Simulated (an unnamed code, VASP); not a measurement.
**Sn24O47 (V_O hop (2.6 A)): VASP beside the unnamed code**

Aim: how closely do two programs agree when they are given the same cell, functional and k mesh? The cell is taken from a series of runs on this material, whose earlier steps may have relaxed, scaled, displaced or heated it; both programs get it as it stands.

Method: plane waves, with VASP 6.6.1 beside it; PBEsol, in the unnamed code.

### Step 1. The structure

The cell holds 71 atoms: 24 Sn and 47 O. Cell: a = 9.536 Å, b = 9.536 Å, c = 9.636 Å, α = 90.0°, β = 90.0°, γ = 90.0°. It derives from SnO2 (SnO2 (P4_2/mnm)). Nearest the centre at fractional (0.500, 0.500, 0.500): O52 at 1.31 Å, Sn22 at 1.58 Å, Sn24 at 1.60 Å, O66 at 2.61 Å, O32 at 2.62 Å, O36 at 2.62 Å, O70 at 2.62 Å, Sn9 at 3.37 Å.

### Step 2. The unnamed code: single point, PBEsol, pair 1

The unnamed code runs on its PAW soft_1 files.

A single point takes one fixed geometry, so differences don't come from the geometry; what else differs is listed under the comparison.

Input file input.yaml:

```yaml
crystal:
  lattice:
    - [9.53562392, 0.0, 0.0]
    - [0.0, 9.53562392, 0.0]
    - [0.0, 0.0, 9.63570775]
  atoms:
    - { symbol: Sn, position: [0.24959344, 0.24978527, 0.16703849] }
    - { symbol: Sn, position: [0.00020798, -0.0003495, 0.00041787] }
    - { symbol: O, position: [0.09638486, 0.40268754, 0.1664731] }
    - { symbol: O, position: [0.40234493, 0.09611491, 0.16805854] }
    - { symbol: O, position: [0.15335455, 0.15236429, 0.00034912] }
    - { symbol: O, position: [0.34768526, 0.34574404, 0.00074463] }
    - { symbol: Sn, position: [0.2484937, 0.24748536, 0.5004827] }
    - { symbol: Sn, position: [-0.00017346, -9.778e-05, 0.3333548] }
    - { symbol: O, position: [0.0959907, 0.40158796, 0.50039551] }
    - { symbol: O, position: [0.40258634, 0.09541804, 0.50045801] }
    - { symbol: O, position: [0.15262263, 0.15193394, 0.33340555] }
    - { symbol: O, position: [0.3439942, 0.34771207, 0.33532626] }
    - { symbol: Sn, position: [0.24978252, 0.25011699, 0.83407328] }
    - { symbol: Sn, position: [3.721e-05, -5.948e-05, 0.66746539] }
    - { symbol: O, position: [0.0963966, 0.40280204, 0.83446006] }
    - { symbol: O, position: [0.40290715, 0.09684589, 0.83284883] }
    - { symbol: O, position: [0.15285068, 0.15197872, 0.66762779] }
    - { symbol: O, position: [0.34381681, 0.34855934, 0.66561574] }
    - { symbol: Sn, position: [0.25038008, 0.74960904, 0.16637321] }
    - { symbol: Sn, position: [-0.00086159, 0.50038904, 0.00041986] }
    - { symbol: O, position: [0.09745579, 0.90251096, 0.16769549] }
    - { symbol: O, position: [0.40319967, 0.59757046, 0.16548394] }
    - { symbol: O, position: [0.15216831, 0.65327066, 0.0004474] }
    - { symbol: O, position: [0.3466148, 0.84760375, 0.00032918] }
    - { symbol: Sn, position: [0.24979482, 0.7500602, 0.50037051] }
    - { symbol: Sn, position: [-0.00011768, 0.49866501, 0.33369422] }
    - { symbol: O, position: [0.09776891, 0.90209254, 0.50040054] }
    - { symbol: O, position: [0.15699692, 0.64907229, 0.33415029] }
    - { symbol: O, position: [0.35152756, 0.84221371, 0.33452195] }
    - { symbol: Sn, position: [0.25027839, 0.74936416, 0.83439983] }
    - { symbol: Sn, position: [-0.00012487, 0.49851886, 0.66706796] }
    - { symbol: O, position: [0.09741781, 0.90240733, 0.83314612] }
    - { symbol: O, position: [0.40233678, 0.59648613, 0.83532509] }
    - { symbol: O, position: [0.15762957, 0.64835778, 0.66625127] }
    - { symbol: O, position: [0.35083282, 0.84275761, 0.66661062] }
    - { symbol: Sn, position: [0.74934888, 0.25059831, 0.16716157] }
    - { symbol: Sn, position: [0.49945877, 0.00068405, 0.00039197] }
    - { symbol: O, position: [0.59571861, 0.40427314, 0.16991399] }
    - { symbol: O, position: [0.9029528, 0.09693253, 0.16660842] }
    - { symbol: O, position: [0.65139884, 0.15499474, 0.00048477] }
    - { symbol: O, position: [0.84486972, 0.34841286, 0.0003753] }
    - { symbol: Sn, position: [0.75100229, 0.24886833, 0.50042391] }
    - { symbol: Sn, position: [0.50130853, 4.29e-06, 0.33374999] }
    - { symbol: O, position: [0.59714124, 0.40282293, 0.5004478] }
    - { symbol: O, position: [0.90374937, 0.09604911, 0.50044363] }
    - { symbol: O, position: [0.65364176, 0.15269638, 0.33346529] }
    - { symbol: O, position: [0.84697985, 0.34640896, 0.33363368] }
    - { symbol: Sn, position: [0.74935225, 0.25038363, 0.83371786] }
    - { symbol: Sn, position: [0.50116749, -5.71e-05, 0.66712099] }
    - { symbol: O, position: [0.59575195, 0.40405771, 0.83115012] }
    - { symbol: O, position: [0.9029293, 0.09681273, 0.83418959] }
    - { symbol: O, position: [0.65334561, 0.15294917, 0.66721404] }
    - { symbol: O, position: [0.84715603, 0.34618352, 0.66740813] }
    - { symbol: Sn, position: [0.74974241, 0.75010138, 0.16673267] }
    - { symbol: Sn, position: [0.50114877, 0.4986925, 0.00050794] }
    - { symbol: O, position: [0.59707702, 0.90349187, 0.1663718] }
    - { symbol: O, position: [0.90292195, 0.59687267, 0.16795712] }
    - { symbol: O, position: [0.65403006, 0.65226369, 6.153e-05] }
    - { symbol: O, position: [0.84752334, 0.84648396, 0.00044103] }
    - { symbol: Sn, position: [0.75237666, 0.75135953, 0.50030993] }
    - { symbol: Sn, position: [0.4975306, 0.50210739, 0.3355392] }
    - { symbol: O, position: [0.59827874, 0.90388209, 0.50043534] }
    - { symbol: O, position: [0.90438437, 0.59718716, 0.50038079] }
    - { symbol: O, position: [0.65137367, 0.65608227, 0.33517761] }
    - { symbol: O, position: [0.84796111, 0.84696428, 0.33317907] }
    - { symbol: Sn, position: [0.75005055, 0.75025957, 0.83376985] }
    - { symbol: Sn, position: [0.49811767, 0.50199164, 0.66555472] }
    - { symbol: O, position: [0.59719797, 0.90349642, 0.83430657] }
    - { symbol: O, position: [0.90370225, 0.59747083, 0.83275764] }
    - { symbol: O, position: [0.65202112, 0.65588411, 0.66547894] }
    - { symbol: O, position: [0.84797322, 0.84713138, 0.66740877] }
basis:
  ecutwfc: 420
  xc_grid: 2
hamiltonian:
  xc: pbesol
  pseudopotentials: { kind: paw, paw: { folder: soft_1 }, xc_functional: pbe }
kpoints:
  mp_grid: { grid: [2, 2, 2], shift: [0.5, 0.5, 0.5] }
scf:
  occupations: { method: fixed }
  max_iter: 120
output:
  forces: true
  eigenvalues: true
checkpoint:
  write: "../q0.start.mesh.run"
  compress: false
  write_wavefunctions: false
  write_every: 100000
```

The run is started by

```console
$ dft run input.yaml --threads 4 --pin off --max-ram 8478MiB --backend cpu --events-out ev --progress --plain --runs-dir out
```

Numbers of over 12 decimals in the logs are rounded to 6 here.

Output:

```text
Engine: dft, aarch64-unknown-linux-gnu
Pseudopotentials: kind: paw
Pseudopotential: Sn, paw, valence charge 14, recommended cutoff 420 eV (normal), soft_1/Sn.paw
Pseudopotential: O, paw, valence charge 6, recommended cutoff 420 eV (normal), soft_1/O.paw
Functional definition: PBEsol
  exchange = pbesol_x
  correlation = pbesol_c
Crystal: 71 atoms, lattice volume = 876.157 Å³
Basis set: ecut = 420 eV, 17081 PW (Γ), exchange–correlation on 128×128×144 points (8 copies of the dense FFT grid, shifted against one another)
Bands: 380, of which v1, the nominal top of the filled ones, is band 309 counted from 1 (308 counted from 0)
Symmetry: 1 space group operations
Space group: P1 (ITA 1), of the structure as read, at distance tolerance 9.6e-5 Å
k-points: 4 of 8 (time reversal used)
Non-local potential: Sn, projectors of the file, l = 0: 2, l = 1: 2, l = 2: 2, l = 3: 1
Non-local potential: O, projectors of the file, l = 0: 2, l = 1: 2, l = 2: 1
PAW form: soft (Blöchl's): semilocal exchange-correlation on the pseudo side does not see the compensation charge
PAW frozen core: Sn, regenerated for the run's functional, and the local potential with it (the file was generated under x = pbe(κ = 0.804, μ = 0.219515), c = pbe(β = 0.066725))
PAW frozen core: O, regenerated for the run's functional, and the local potential with it (the file was generated under x = pbe(κ = 0.804, μ = 0.219515), c = pbe(β = 0.066725))
PAW one-centre angular grid: Sn, 590 points (default); XC on 64 Gauss nodes
PAW one-centre angular grid: O, 110 points (default); XC on 64 Gauss nodes
Initial density: superposition of atomic densities (chi_scale 0.1, normalization cell, long waves kept (reshape's long-wave potential 0.23 eV rms))
Initial wavefunctions: pseudopotential atomic-orbital guess
Functional: x = pbesol(κ = 0.804, μ = 0.123457), c = pbesol(β = 0.046)
SCF iter   1: F=—  HF=-169163.139848 eV  |F-HF|=—  |Δ(HF+E_count)|=         —  Δρ=6.73e-2  dr2=2.96e1  ethr=3.10e-3  ⟨swp⟩=4.0  Hψ=5782  notcnv=0  defer=274
preconditioner: auto → Resta (q_TF=auto, 2.574 Å⁻¹)  ε∞=3.5  [insulator: Δε(μ)=1.510 eV  Ē_g=19.740 eV  n_scr=250 (ndim 8)  ℏωp=31.2 eV  f_vac=0.000  ε∞_Penn≈3.5]
SCF iter   2: F=—  HF=-169157.390464 eV  |F-HF|=—  |Δ(HF+E_count)|=    5.75e0  Δρ=3.42e-2  dr2=5.44e0  ethr=3.10e-3  ⟨swp⟩=3.0  Hψ=2998  notcnv=0  defer=270
SCF iter   3: F=—  HF=-169156.650061 eV  |F-HF|=—  |Δ(HF+E_count)|=   7.40e-1  Δρ=1.01e-2  dr2=8.56e-1  ethr=8.81e-4  ⟨swp⟩=3.0  Hψ=2508  notcnv=0  defer=186
automatic band count: iteration 3 solves 358 bands in place of 380: the levels show a gap, and the empty bands left out lie too high to hold charge; the band table lists the bands solved (type scf.n_extra_bands for more)
SCF iter   4: F=—  HF=-169156.562760 eV  |F-HF|=—  |Δ(HF+E_count)|=   8.73e-2  Δρ=2.30e-3  dr2=3.47e-2  ethr=1.38e-4  ⟨swp⟩=2.0  Hψ=1902  notcnv=0  defer=188
SCF iter   5: F=—  HF=-169156.581935 eV  |F-HF|=—  |Δ(HF+E_count)|=   1.92e-2  Δρ=1.15e-3  dr2=9.79e-3  ethr=5.61e-6  ⟨swp⟩=2.0  Hψ=1960  notcnv=0  defer=188
SCF iter   6: F=—  HF=-169156.583222 eV  |F-HF|=—  |Δ(HF+E_count)|=   1.29e-3  Δρ=5.64e-4  dr2=2.40e-3  ethr=1.58e-6  ⟨swp⟩=2.0  Hψ=1984  notcnv=0  defer=188
SCF iter   7: F=—  HF=-169156.583561 eV  |F-HF|=—  |Δ(HF+E_count)|=   3.40e-4  Δρ=1.70e-4  dr2=2.35e-4  ethr=3.89e-7  ⟨swp⟩=2.0  Hψ=1870  notcnv=0  defer=176
SCF iter   8: F=—  HF=-169156.583636 eV  |F-HF|=—  |Δ(HF+E_count)|=   7.45e-5  Δρ=7.80e-5  dr2=4.61e-5  ethr=3.80e-8  ⟨swp⟩=2.0  Hψ=2004  notcnv=0  defer=170
SCF iter   9: F=—  HF=-169156.584561 eV  |F-HF|=—  |Δ(HF+E_count)|=   9.25e-4  Δρ=1.33e-5  dr2=1.50e-6  ethr=7.46e-9  ⟨swp⟩=2.0  Hψ=1952  notcnv=0  defer=170
SCF iter  10: F=—  HF=-169156.584562 eV  |F-HF|=—  |Δ(HF+E_count)|=   1.05e-6  Δρ=8.38e-6  dr2=5.44e-7  ethr=2.43e-10  ⟨swp⟩=2.0  Hψ=2012  notcnv=0  defer=170
SCF iter  11: F=—  HF=-169156.584562 eV  |F-HF|=—  |Δ(HF+E_count)|=   9.12e-8  Δρ=3.73e-6  dr2=1.10e-7  ethr=8.80e-11  ⟨swp⟩=2.0  Hψ=2006  notcnv=0  defer=170
SCF iter  12: F=-169156.584562 eV  HF=-169156.584562 eV  |F-HF|=3.09e-9  |Δ(HF+E_count)|=   1.38e-8  Δρ=7.66e-7  dr2=5.05e-9  ethr=1.62e-11  ⟨swp⟩=13.2  Hψ=6272  notcnv=0
SCF 1 converged in 12 iterations: F = -169156.584562 eV  dr2 = 5.05e-9
  greatest PAW one-centre occupation: 0.997 electrons in one spin orbital (limit 2), on the Sn atom at site 7 (counted from 0), in its partial waves of l = 2
SCF converged after 12 iterations
Free energy (F): -169156.584562 eV
Harris-Foulkes:  -169156.584562 eV  (|F-HF|=3.09e-9)
Internal energy: -169156.584562 eV  (E = F + TS)
E sigma→0 (E₀):  -169156.584562 eV
Fermi energy:    10.049101 eV
--- Per-component energies (eV) ---
  E_band       = -1657.434585
  E_kinetic    = 12011.522943
  E_local      = -38538.127041  (includes V_loc(G=0)·N_el)
  E_nonlocal   = 6018.415013
  E_hartree    = 17484.691296
[...]
k-point 2: bands = [... 305 lower, 8.5128, 8.5580, 8.8597, 10.0404, 11.3542, 12.1147, 12.5112, 12.5617, ... 45 higher]
  k-point 3: bands = [... 305 lower, 8.5127, 8.5578, 8.8596, 10.0404, 11.3540, 12.1153, 12.5106, 12.5617, ... 45 higher]
```

Wall time 92 s (4 threads of Arm Neoverse V1, shared host); peak memory 5.4 GiB.

### Step 3. VASP: single point, PBEsol, pair 1

The same cell, functional and mesh now go to VASP, with its own data sets.

Lines of VASP's logs that name or quote its potential files are left out.

Input file INCAR:

```
SYSTEM = Sn24O47
PREC = Accurate
ENCUT = 520
EDIFF = 1E-06
NELM = 120
ISMEAR = 0
SIGMA = 0.01
LREAL = Auto
ALGO = Normal
GGA = PS
NBANDS = 360
LORBIT = 11
LWAVE = .FALSE.
LCHARG = .FALSE.
ISIF = 2
ISYM = 0
LASPH = .TRUE.
GGA_COMPAT = .FALSE.
EFERMI = MIDGAP
KPAR = 4
```

Input file POSCAR:

```
Sn24O47
1.0
    9.5356239186      0.0000000000      0.0000000000
    0.0000000000      9.5356239186      0.0000000000
    0.0000000000      0.0000000000      9.6357077492
Sn O
24 47
Direct
    0.2495934427      0.2497852684      0.1670384873
    0.0002079780      0.9996504988      0.0004178732
    0.2484936959      0.2474853560      0.5004827026
    0.9998265390      0.9999022161      0.3333548007
    0.2497825211      0.2501169874      0.8340732819
    0.0000372094      0.9999405246      0.6674653932
    0.2503800837      0.7496090447      0.1663732136
    0.9991384060      0.5003890416      0.0004198592
    0.2497948176      0.7500601990      0.5003705069
    0.9998823162      0.4986650062      0.3336942224
    0.2502783924      0.7493641572      0.8343998300
    0.9998751347      0.4985188558      0.6670679575
    0.7493488849      0.2505983134      0.1671615693
    0.4994587661      0.0006840548      0.0003919732
    0.7510022871      0.2488683279      0.5004239086
    0.5013085298      0.0000042890      0.3337499852
    0.7493522468      0.2503836321      0.8337178609
    0.5011674913      0.9999429011      0.6671209905
    0.7497424146      0.7501013815      0.1667326718
    0.5011487709      0.4986925019      0.0005079367
    0.7523766622      0.7513595304      0.5003099261
    0.4975305970      0.5021073917      0.3355392036
    0.7500505522      0.7502595667      0.8337698518
    0.4981176715      0.5019916352      0.6655547245
    0.0963848637      0.4026875375      0.1664730993
    0.4023449297      0.0961149146      0.1680585407
    0.1533545488      0.1523642885      0.0003491177
    0.3476852555      0.3457440382      0.0007446268
    0.0959906984      0.4015879573      0.5003955140
    0.4025863397      0.0954180411      0.5004580129
    0.1526226332      0.1519339419      0.3334055497
    0.3439942041      0.3477120749      0.3353262560
    0.0963966002      0.4028020400      0.8344600562
    0.4029071522      0.0968458852      0.8328488322
    0.1528506848      0.1519787217      0.6676277919
    0.3438168140      0.3485593402      0.6656157425
    0.0974557857      0.9025109580      0.1676954928
    0.4031996717      0.5975704642      0.1654839365
    0.1521683148      0.6532706623      0.0004473977
    0.3466147953      0.8476037514      0.0003291830
    0.0977689119      0.9020925408      0.5004005417
    0.1569969217      0.6490722912      0.3341502931
    0.3515275590      0.8422137098      0.3345219544
    0.0974178099      0.9024073298      0.8331461224
    0.4023367778      0.5964861264      0.8353250935
    0.1576295741      0.6483577812      0.6662512654
    0.3508328165      0.8427576124      0.6666106152
    0.5957186142      0.4042731376      0.1699139919
    0.9029527993      0.0969325251      0.1666084156
    0.6513988356      0.1549947436      0.0004847705
    0.8448697203      0.3484128597      0.0003753043
    0.5971412365      0.4028229350      0.5004477979
    0.9037493682      0.0960491117      0.5004436347
    0.6536417574      0.1526963770      0.3334652860
    0.8469798466      0.3464089567      0.3336336843
    0.5957519542      0.4040577050      0.8311501178
    0.9029293031      0.0968127295      0.8341895914
    0.6533456108      0.1529491705      0.6672140361
    0.8471560350      0.3461835180      0.6674081288
    0.5970770215      0.9034918699      0.1663717997
    0.9029219456      0.5968726667      0.1679571223
    0.6540300554      0.6522636925      0.0000615288
    0.8475233428      0.8464839649      0.0004410284
    0.5982787374      0.9038820943      0.5004353389
    0.9043843705      0.5971871599      0.5003807866
    0.6513736748      0.6560822742      0.3351776083
    0.8479611132      0.8469642753      0.3331790733
    0.5971979680      0.9034964200      0.8343065653
    0.9037022530      0.5974708303      0.8327576445
    0.6520211184      0.6558841120      0.6654789382
    0.8479732211      0.8471313833      0.6674087732
```

Input file KPOINTS:

```
Points of the shifted mesh
8
Reciprocal
 0.2500000000  0.2500000000  0.2500000000 1
 0.2500000000  0.2500000000  0.7500000000 1
 0.2500000000  0.7500000000  0.2500000000 1
 0.2500000000  0.7500000000  0.7500000000 1
 0.7500000000  0.2500000000  0.2500000000 1
 0.7500000000  0.2500000000  0.7500000000 1
 0.7500000000  0.7500000000  0.2500000000 1
 0.7500000000  0.7500000000  0.7500000000 1
```

The projector-augmented-wave data sets are Sn_d and O (PBE family, release 64).

The run is started by

```console
$ mpirun -np 8 vasp_std
```

Output:

```text
[banner, memory and clock lines left out]
running    8 mpi-ranks, on    1 nodes
[...]
|                                                                             |
|           W    W    AA    RRRRR   N    N  II  N    N   GGGG   !!!           |
|           W    W   A  A   R    R  NN   N  II  NN   N  G    G  !!!           |
|           W    W  A    A  R    R  N N  N  II  N N  N  G       !!!           |
|           W WW W  AAAAAA  RRRRR   N  N N  II  N  N N  G  GGG   !            |
|           WW  WW  A    A  R   R   N   NN  II  N   NN  G    G                |
|           W    W  A    A  R    R  N    N  II  N    N   GGGG   !!!           |
|                                                                             |
|     For optimal performance we recommend to set                             |
|       NCORE = 2 up to number-of-cores-per-socket                            |
|     NCORE specifies how many cores store one orbital (NPAR=cpu/NCORE).      |
|     This setting can greatly improve the performance of VASP for DFT.       |
[...]
|                                                                             |
|     You enforced a specific xc type in the INCAR file but a different       |
|     [... a line on the potential file left out ...]
|     I HOPE YOU KNOW WHAT YOU ARE DOING!                                     |
|                                                                             |

 LDA part: xc-table for (Slater+PW92), standard interpolation
 POSCAR, INCAR and KPOINTS ok, starting setup
[...]
entering main loop
       N       E                     dE             d eps       ncg     rms          rms(c)
DAV:   1     0.138400662733E+05    0.13840E+05   -0.23161E+05  5768   0.272E+03
DAV:   2     0.299942391244E+04   -0.10841E+05   -0.10431E+05  5760   0.861E+02
DAV:   3    -0.994158730078E+02   -0.30988E+04   -0.29485E+04  6064   0.350E+02
DAV:   4    -0.510570925937E+03   -0.41116E+03   -0.40203E+03  6712   0.135E+02
[...]
DAV:  14    -0.466931988089E+03    0.13656E-05   -0.64890E-05  8384   0.283E-02    0.123E-02
DAV:  15    -0.466931984682E+03    0.34077E-05   -0.19279E-05  8128   0.180E-02    0.724E-03
DAV:  16    -0.466931984120E+03    0.56181E-06   -0.88166E-06  5560   0.956E-03
   1 F= -.46693198E+03 E0= -.46693198E+03  d E =0.000000E+00
```

Hardware: 8 MPI ranks of AMD EPYC 9R45 (Zen 5), shared host.

Parts of OUTCAR (step 3):

```text
 POSITION                                       TOTAL-FORCE (eV/Angst)
 -----------------------------------------------------------------------------------
      2.38003      2.38186      1.60953        -0.004000     -0.007801     -0.024447
      0.00198      9.53229      0.00403         0.004614     -0.002131     -0.001744
      2.36954      2.35993      4.82251        -0.013521     -0.011556      0.022850
      9.53397      9.53469      3.21211        -0.001338      0.005766     -0.010418
      2.38183      2.38502      8.03689         0.002336      0.007239     -0.007548
      0.00035      9.53506      6.43150        -0.006364      0.004933      0.012064
      2.38753      7.14799      1.60312         0.000761      0.014380     -0.003433
      9.52741      4.77152      0.00405         0.007987     -0.002679      0.003787
      2.38195      7.15229      4.82142        -0.000316     -0.000240     -0.001469
      9.53450      4.75508      3.21538        -0.006398     -0.006674      0.003727
      2.38656      7.14565      8.04003        -0.007852      0.003409      0.006904
      9.53443      4.75369      6.42767         0.009641      0.006478      0.005867
      7.14551      2.38961      1.61072         0.007031     -0.002165      0.004864
      4.76265      0.00652      0.00378         0.005918     -0.009475     -0.000820
[...]
-----------------------------------------------------------------------------------
    total drift:                               -0.001181     -0.000482     -0.040499

  FREE ENERGIE OF THE ION-ELECTRON SYSTEM (eV)
  ---------------------------------------------------
  free  energy   TOTEN  =      -466.9319841198 eV

  energy  without entropy=     -466.9319841198  energy(sigma->0) =     -466.93198412
```

The gap is read on the k-mesh alone, so it is an upper bound where the band edges lie off the mesh. The PAW data sets were made with PBE, which is usual practice but a small mismatch for other functionals.

### Step 4. Differences

Known differences besides the potentials themselves: fixed occupations in the unnamed code, narrow Gaussian smearing in VASP; the cutoff is 420 eV in the unnamed code and 520 eV in VASP (PREC = Accurate, projectors in real space); the unnamed code makes its cores anew for this functional, VASP keeps those of its PBE data sets. Total energies have different zeros and are not compared.

Compared:

| quantity | unnamed code | VASP | difference |
| --- | --- | --- | --- |
| gap on the k mesh (eV) | 1.305 | 1.310 | -0.005 |

The largest component of a force difference here is 41 meV/Å. A gap on the mesh is an upper bound, since the band edges may lie between its points.

[end of part 1 of 2]

[Lines on the potential files, build, host, timing and source positions are cut from VASP's logs without a mark.]

[Logs are printed without paths, hosts, clocks, repeated set-up lines and the standing remarks that a program may print on its own settings, such as how far it seeks lower states.]

[Hosts, paths, dates, database ids (printed as entryN), source tags and the programs' standing remarks are cut or masked in the printed files.]

[VASP runs that did not converge can be left out without a line of their own.]
